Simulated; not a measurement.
MgZn2 under changes of volume

One of the cells (17.417 Å³/atom); the others are scaled copies at fixed shape and fractional positions:

```
Zn Mg
1.0
     2.98676    0.00000    0.00000
    -1.49338    2.58661    0.00000
     0.00000    0.00000   13.52646
Zn Mg
4 2
Direct
  0.66667 0.33333 0.57701
  0.66667 0.33333 0.92299
  0.33333 0.66667 0.07701
  0.33333 0.66667 0.42299
  0.33333 0.66667 0.75000
  0.66667 0.33333 0.25000
```

The cell comes from a database or a generator and needn't be the stable form of this composition.

| Item | Value |
| --- | --- |
| Program | unnamed code |
| Functional | PBE |
| Potentials or basis | built-in PAW |
| Cutoff | 420 eV (not typed: the program's choice for these potentials) |
| k mesh | 10 × 10 × 2 |
| Occupations | fermi-dirac, width 0.05 eV |
| Spin | no spin polarisation |

| volume (Å³/atom) | energy over the lowest point (meV/atom) | pressure (GPa) | largest force (eV/Å) |
| --- | --- | --- | --- |
| 16.372 | 12.01 | 3.8 | 0.100 |
| 16.720 | 5.33 | 2.4 | 0.078 |
| 17.068 | 1.44 | 1.2 | 0.058 |
| 17.417 | 0.00 | 0.1 | 0.040 |
| 17.765 | ? | ? | ? |
| 18.113 | 3.40 | -1.6 | 0.011 |
| 18.462 | 7.79 | -2.4 | 0.001 |

Problem. What does the run at 17.765 Å³/atom give?

Solution. Energy over the lowest point 0.74 meV/atom; pressure -0.8 GPa; largest force 0.025 eV/Å.

Worked out: A Birch-Murnaghan fit of order 3 (a polynomial in V^(-2/3)) to the other rows has its minimum at 17.47 Å³/atom with B0 = V·E''(V) = 49 GPa and B' = 5.1 at fixed shape and positions, which overstates the stiffness. It gives 0.74 meV/atom at 17.765 Å³/atom, against the run's 0.74, and -dE/dV = -0.8 GPa, against -0.8.

Energies are extrapolated to zero smearing.

Cost: 7 timed runs behind this (PBE single point; inputs of 6 atoms) took 7.9 to 10 s of wall time each (median 9.3 s), on 2 threads of Intel Xeon at 2.5 GHz (Skylake/Cascade Lake). Launch command: `dft run input.yaml --threads 2 --pin off --max-ram 5120MiB --backend cpu --events-out ev --progress --plain --runs-dir out`. The hosts were shared with other jobs. The program was a development build.
